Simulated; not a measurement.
# Li2Ti3ZnO8 — field gradients at the nuclei

The cell is a computed structure from the Materials Project (it need not be an observed phase).

Space group R3m:H (No. 160); a = 5.9836, c = 14.5852 Å, γ = 120.00°.

```
site  Wyckoff  site symmetry       x       y       z
 Li1       3a             3m  0.0000  0.0000  0.6256
 Li2       3a             3m  0.0000  0.0000  0.2458
  Ti       9b             .m  0.1638  0.8362  0.4595
  Zn       3a             3m  0.0000  0.0000  0.0077
  O7       3a             3m  0.0000  0.0000  0.8670
  O8       9b             .m  0.1530  0.8470  0.7186
 O11       3a             3m  0.0000  0.0000  0.3846
 O12       9b             .m  0.8478  0.1522  0.5283
```

One atom of each set is listed; the run and its k-mesh use a cell of 14 atoms with edges of 5.96, 5.96, 5.96 Å.

Method: Kohn–Sham DFT, r2SCAN, plane waves and PAW, scalar-relativistic, 500 eV cutoff, Γ-centred 5×5×5 k-points, Fermi–Dirac smearing 0.02 eV.

V_zz is the principal component of the electric field gradient with the largest magnitude, η = (V_xx − V_yy)/V_zz and C_Q = eQV_zz/h. ν_Q = 3|C_Q|/[2I(2I − 1)].

Li-7: I = 3/2, Q = -40.10 mb; ⁴⁹Ti: I = 7/2, Q = 247.0 mb; 67Zn: I = 5/2, Q = 122.0 mb; O-17: I = 5/2, Q = -25.58 mb. Quadrupole moments are those of Pyykkö's year-2017 table.

**Question.** What field gradients does the calculation give at each kind of site?

**Answer.** 

| site | atoms | first shell | C_Q (MHz) | η | ν_Q (MHz) |
| --- | --- | --- | --- | --- | --- |
| Li1 | 1 | 6 O at 2.09–2.12 Å | -0.019 | 0.00 | 0.009 |
| Li2 | 1 | 4 O at 2.02 Å | 0.007 | 0.00 | 0.003 |
| Ti | 3 | 6 O at 1.92–2.06 Å | 33.8 | 0.06 | 2.41 |
| Zn | 1 | 4 O at 1.98–2.05 Å; also 3 O at 3.31 Å | 6.47 | 0.00 | 0.971 |
| O7 | 1 | 1 Zn at 2.05 Å, 3 Ti at 2.06 Å | -1.59 | 0.00 | 0.239 |
| O8 | 3 | 1 Zn at 1.98 Å, 2 Ti at 2.00 Å, 1 Li at 2.09 Å | -2.54 | 0.86 | 0.381 |
| O11 | 1 | 3 Ti at 2.02 Å, 1 Li at 2.02 Å | 0.516 | 0.00 | 0.077 |
| O12 | 3 | 2 Ti at 1.92 Å, 2 Li at 2.02–2.12 Å; also 1 Zn at 3.31 Å | 1.38 | 0.25 | 0.206 |

An axis of threefold or higher order runs through Li1, Li2, Zn, O7 and O11, so V_zz lies along it and η is zero.

At this cell the r2SCAN pressure is -6 GPa, so with r2SCAN the cell would shrink if it were relaxed. The entry's cell may itself be off. The largest force is 0.4 eV/Å, so the atoms aren't at the calculated equilibrium and relaxing them would move these values. With these PAW files V_zz is typically within 2 to 3 % of all-electron values, but misses above 10 % occur on Zn.

Hardware: 1 thread of Arm Neoverse V1 (aarch64; 8 cores open to the job, memory cap 2.5 GiB, no GPU), a shared host with a load of 0.3 a core. Wall time 62 s, CPU time 62 s, peak memory 0.82 GiB.
